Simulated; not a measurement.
**Ga2AsP: checking dH/dP = V**

Level of theory: DFT PBEsol, scalar-relativistic, plane waves, PAW. Settings: 420 eV cutoff, 12×12×12 k-mesh, Gaussian smearing of 0.02 eV, no spin polarisation.

Starting point, cell and atoms relaxed:

```
CELL_PARAMETERS angstrom
1.96108 1.13223 6.40863
-1.96108 1.13223 6.40863
0.00000 -2.26446 6.40863
ATOMIC_POSITIONS crystal
Ga 0.99750 0.99750 0.99750
Ga 0.50258 0.50258 0.50258
P 0.62511 0.62511 0.62511
As 0.12481 0.12481 0.12481
```

Cell and atoms were relaxed at each target pressure within the start's symmetry (R3m), at zero temperature; other phases can be more stable under pressure. H = E + PV with P the target; E is the free energy at the smearing used, whose derivative the pressure is, per atom and counted from zero pressure.

```tsv
P (GPa)	V (Å³/atom)	E − E0 (meV)	H − H0 (meV)
0	21.345	0.0	0.0
2	20.825	3.2	263.1
5	20.151	17.8	646.6
10	19.243	59.9	1260.9
20	17.900	183.3	2417.7
40	16.126	506.5	4532.6
```

Q: Thermodynamics gives dH/dP = V along a relaxed path. Integrate V over P by the trapezoid rule and compare with the computed enthalpies.

A: With 1 eV/Å³ = 160.22 GPa, each step adds the mean volume times ΔP / 160.22:
```tsv
P (GPa)	∫V dP (meV)	H − H0 (meV)	difference (meV)
2	263.2	263.1	0.1
5	646.8	646.6	0.2
10	1261.5	1260.9	0.6
20	2420.6	2417.7	2.9
40	4544.3	4532.6	11.8
```

V(P) curves upward, so the trapezoid rule runs high; integrating a smooth curve through the same points puts that excess at about 11.8 meV at 40 GPa, against the 11.8 meV found.

Q: At 40 GPa, how much of the enthalpy change is stored energy and how much is the PV term?

A: E rises by 506 meV/atom and PV is 40 × 16.126 / 160.22 = 4026 meV/atom, so PV makes 89 % of ΔH. So between rival structures at high pressure a small difference in volume can outweigh the difference in energy: 1 % of this volume is worth 40.3 meV/atom at this pressure.

Q: What bulk modulus do the lowest pressures give?

A: From the pressures that the runs reached, -2.00 GPa (21.948 Å³) and 2.00 GPa (20.825 Å³), B = −ΔP/Δln V = 4.00 / 0.0525 = 76 GPa, a mean over that range.

Q: The gap is 0.764 eV at -2.00 GPa and 1.105 eV at 2.00 GPa. What pressure coefficient and volume deformation potential follow?

A: dE_g/dP = 85.5 meV/GPa, and a_V = dE_g/d ln V = −B dE_g/dP = -6.51 eV. A gap that opens under pressure, with a_V of several eV below zero, is what an s-like antibonding conduction edge gives, since compression pushes it up. If the edges move to other points of the zone within the range, this is a mean of two slopes. Gaps are Kohn–Sham gaps over the whole zone.

Run times: 13 of the runs behind this (inputs of 4 atoms) needed 21 s to 2.7 min of wall time each (median 58 s), on 1 to 4 threads of Intel Xeon 6975P-C (Granite Rapids) or Intel Xeon Platinum 8488C (Sapphire Rapids). Of these: PBEsol cell relaxation, 21 s on 4 threads. Launch command of the longest: `dft run input.yaml --threads 1 --pin off --max-ram 2560MiB --backend cpu --events-out ev --progress --plain --runs-dir out`. The hosts were shared, and the program was a development build.
